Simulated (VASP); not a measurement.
# EuCoGe3: single point with PBE

The system is EuCoGe3.

```
Eu Ge Co
1.0
    -2.14432    2.14432    4.92927
     2.14432   -2.14432    4.92927
     2.14432    2.14432   -4.92927
Eu Ge Co
1 3 1
Direct
  0.99713 0.99713 0.00000
  0.25062 0.75062 0.50000
  0.75062 0.25062 0.50000
  0.42741 0.42741 0.00000
  0.65732 0.65732 0.00000
```

The cell is a database's computed one.

```
Program                : VASP 6.6.1
Task                   : single point
Functional             : PBE
Potentials or basis    : VASP PAW PBE potentials, release 64 (Eu, Ge_d, Co)
Cutoff                 : 520 eV
k mesh                 : 9 × 9 × 9
Occupations            : gaussian, width 0.011 eV
Spin                   : collinear spin, ferromagnetic start
Starting moments       : [7.0, 0.0, 0.0, 0.0, 2.0] μB
Further INCAR settings : ALGO = Normal; EDIFF = 1e-06
```

```
Pressure                                              : 1.7 GPa
Largest force                                         : 0.043 eV/Å
Band gap on the k mesh                                : none (metal or under the smearing width)
Net moment                                            : 6.61 μB per cell
Site moments                                          : Eu +6.45; Ge -0.02, -0.01; Co -0.13 μB
Valence electrons inside the program's atomic spheres : Eu 14.74; Ge 12.37, 12.39; Co 8.49
```

Forces in eV/Å, atoms in the order of the input:
```
Eu   0.000  0.000 -0.034
Ge   0.000  0.000  0.043
Ge   0.000  0.000  0.043
Ge   0.000  0.000 -0.028
Co   0.000  0.000 -0.023
```

Levels at points of the mesh, in eV from the Fermi level:
Spin up:
```tsv
k point	band 35	band 36	band 37	band 38	band 39	band 40
(0.00, 0.00, 0.00)	-0.29	-0.24	-0.20	0.83	0.83	0.89
```
Spin down:
```tsv
k point	band 29	band 30	band 31	band 32	band 33	band 34
(0.00, 0.00, 0.00)	-0.82	-0.82	0.42	0.42	1.01	1.94
```

It took 28 min on 1 thread of Intel(R) Xeon(R) 6975P-C (Granite Rapids), on a shared host, peak memory 0.78 GiB.

Caveat: spin-orbit coupling is left out, which moves the levels of the heavy elements; without U or exact exchange the f levels are misplaced, which can close gaps and shift moments and volumes. The state reached can hang on the start; a lower one may exist.
